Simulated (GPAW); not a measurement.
MgF2:

```xyz
3
Lattice="3.2449 0.0000 0.0000 0.0000 1.4154 3.4956 0.0000 -1.4154 3.4956" Properties=species:S:1:pos:R:3 pbc="T T T"
Mg    1.6224    0.0000    6.9012
F     1.6224    0.0000    4.8947
F     0.0000    0.0000    3.0605
```

The cell comes from a database or a generator and needn't be the stable form of this composition.

Base run:

- Program: GPAW 26.7.0
- Functional: PBEsol
- Potentials or basis: PAW data sets generated in the run's folder for this functional
- Cutoff: 800 eV
- Basis: pw
- k mesh: 8 × 10 × 10
- Occupations: gaussian, width 0.02 eV
- Spin: no spin polarisation

Its results: band gap on the k mesh 5.45 eV, indirect (least direct gap 6.00 eV); pressure -5.0 GPa; largest force 0.033 eV/Å.

Task: The run is repeated on the same cell with these changes: functional from PBEsol to RPBE; potentials or basis from PAW data sets generated in the run's folder for this functional to the program's PAW data sets (release 1.2.1) made for this functional. What comes out?

Result: Band gap on the k mesh 5.89 eV, indirect (least direct gap 6.43 eV); pressure 2.8 GPa; largest force 0.085 eV/Å.

A k mesh can miss the band edges.

Wall-clock times with 3 atoms in the input: PBEsol single point, 2 min; RPBE single point, 2 min. They ran on one thread of Arm Neoverse V1. The times give a sense of scale, and aren't a controlled comparison. The hosts were shared with other jobs, which can slow a run.
